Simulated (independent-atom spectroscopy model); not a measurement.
## LaNb₂CuBrO₇: electron backscattering and penetration

Material: LaNb₂CuBrO₇, density 5.235 g/cm³ (from a DFT-relaxed cell). Simulated by single-scattering Monte Carlo in a thick homogeneous target (6000 tracks per energy, so values carry statistical noise): Dirac partial-wave elastic cross sections of free atoms and continuous slowing down by the Joy-Luo formula, without straggling or secondary electrons. Tracks are followed down to 3 % of the beam energy or 100 eV, whichever is larger.

Input settings:

```yaml
task: "sem"
elements: ["La", "Nb", "Cu", "Br", "O"]
counts: [1, 2, 1, 1, 7]
density: 5.235   # g/cm^3
beam_energy: [2, 15, 30]   # keV
tilt: 0   # deg
```

Beam tilt 0° from the normal.

```tsv
beam (keV)	backscatter coefficient	mean exit energy / beam energy	depth holding 99 % of tracks (nm)	median deposition depth (nm)	radius holding 90 % of exits (nm)
2	0.31	0.70	49	15	24
15	0.31	0.70	1100	340	600
30	0.32	0.70	3400	1100	2000
```

Run: 1.7 s of CPU time on 1 thread of Intel(R) Xeon(R) Processor @ 2.60GHz (shared host), peak memory 0.87 GiB.
